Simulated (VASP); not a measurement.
Crystal: Mg3Sb2.

```
CELL_PARAMETERS angstrom
4.58200 0.00000 0.00000
-2.29100 3.96813 0.00000
0.00000 0.00000 7.24400
ATOMIC_POSITIONS crystal
Sb 0.66667 0.33333 0.76500
Sb 0.33333 0.66667 0.23500
Mg 0.00000 0.00000 0.00000
Mg 0.66667 0.33333 0.37000
Mg 0.33333 0.66667 0.63000
```

| Item | Value |
| --- | --- |
| Program | VASP 6.6.1 |
| Task | relaxation of cell and atoms |
| Functional | PBEsol |
| Dispersion | rVV10 |
| Potentials or basis | VASP PAW PBE potentials, release 64 (Sb, Mg) |
| Cutoff | 600 eV |
| k mesh | 7 × 7 × 4 |
| Occupations | fermi-dirac, width 0.05 eV |
| Spin | no spin polarisation |

At the start: pressure -0.5 GPa; volume 26.34 Å³/atom.

Problem. How do energy, volume and symmetry change on relaxing?

Solution. Over 6 steps the energy falls by 9.7 meV/atom and the volume is 25.71 Å³/atom (-2.4 %); space group P-3m1 (No. 164, to 0.05 Å).

Step by step:
```
step  energy change (eV)  largest force (eV/Å)  pressure (GPa)  volume (Å³)
   1              0.0000                0.4836           -0.55       131.71
   2             -0.0259                0.3508           -0.13       129.99
   3             -0.0379                0.1789            0.52       127.76
   4             -0.0469                0.0290           -0.06       128.90
   5             -0.0473                0.0285           -0.20       129.19
   6             -0.0487                0.0078            0.00       128.56
```

Final structure:
```
Sb Mg
1.0
     4.54917    0.00000    0.00000
    -2.27459    3.93970    0.00000
     0.00000    0.00000    7.17322
Sb Mg
2 3
Direct
  0.66667 0.33333 0.77673
  0.33333 0.66667 0.22327
  0.00000 0.00000 0.00000
  0.66667 0.33333 0.36735
  0.33333 0.66667 0.63265
```

Caveat: the PAW data sets were made with another functional, which shifts forces and pressure a little.

Run time: the VASP run behind this (5 atoms in its input) needed 12 min on one MPI rank of Intel Xeon Platinum 8559C (Emerald Rapids). Command: `mpirun -np 1 vasp_std > vasp.out`. The host was shared with other jobs.
